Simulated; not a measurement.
Si under changes of volume

One of the cells (20.165 Å³/atom); the others are scaled copies at fixed shape and fractional positions:

```
Si
1.0
     0.00000    2.72185    2.72185
     2.72185    0.00000    2.72185
     2.72185    2.72185    0.00000
Si
2
Direct
  0.50000 0.50000 0.50000
  0.75000 0.75000 0.75000
```

- Program: an electronic-structure code
- Functional: PBE-EpsX
- Potentials or basis: built-in PAW
- Cutoff: 420 eV (not typed: the program's choice for these potentials)
- k mesh: 4 × 4 × 4
- Occupations: fermi-dirac, width 0.05 eV
- Spin: no spin polarisation

```tsv
volume (Å³/atom)	energy over the lowest point (meV/atom)	pressure (GPa)	gap on the mesh (eV)
18.955	32.94	8.3	0.98
19.358	15.80	5.8	1.02
19.761	5.02	3.5	1.06
20.165	0.00	1.4	1.10
20.568	0.20	-0.5	1.14
20.971	?	?	?
21.375	14.31	-3.7	1.20
```

**Question.** What does the run at 20.971 Å³/atom give?

**Answer.** Energy over the lowest point 5.13 meV/atom; pressure -2.2 GPa; gap on the mesh 1.17 eV.

Worked out: A Birch-Murnaghan fit of order 3 (a polynomial in V^(-2/3)) to the other rows has its minimum at 20.35 Å³/atom with B0 = V·E''(V) = 100 GPa and B' = 4.0. It gives 5.11 meV/atom at 20.971 Å³/atom, against the run's 5.13, and -dE/dV = -2.8 GPa, against -2.2. A straight line through the other rows of the gap, of slope 1.86 eV per unit of ln V, gives 1.17 eV, against the run's 1.17.

Energies are extrapolated to zero smearing.

Caveats: all runs use coarse meshes; the PAW data sets come from PBE, with cores solved anew for the run's functional, which leaves a small shift of forces and pressure; the thresholds are loose for stress.

A mesh can miss the band edges.

Cost: 7 timed runs behind this (PBE-EpsX single point; inputs of 2 atoms) took 26 to 35 s of wall time each (median 30 s), on 2 threads of AMD EPYC (Zen 3). Launch command: `dft run input.yaml --threads 2 --pin off --max-ram 5632MiB --backend cpu --events-out ev --progress --plain --runs-dir out`. The hosts were shared, and the program was a development build.
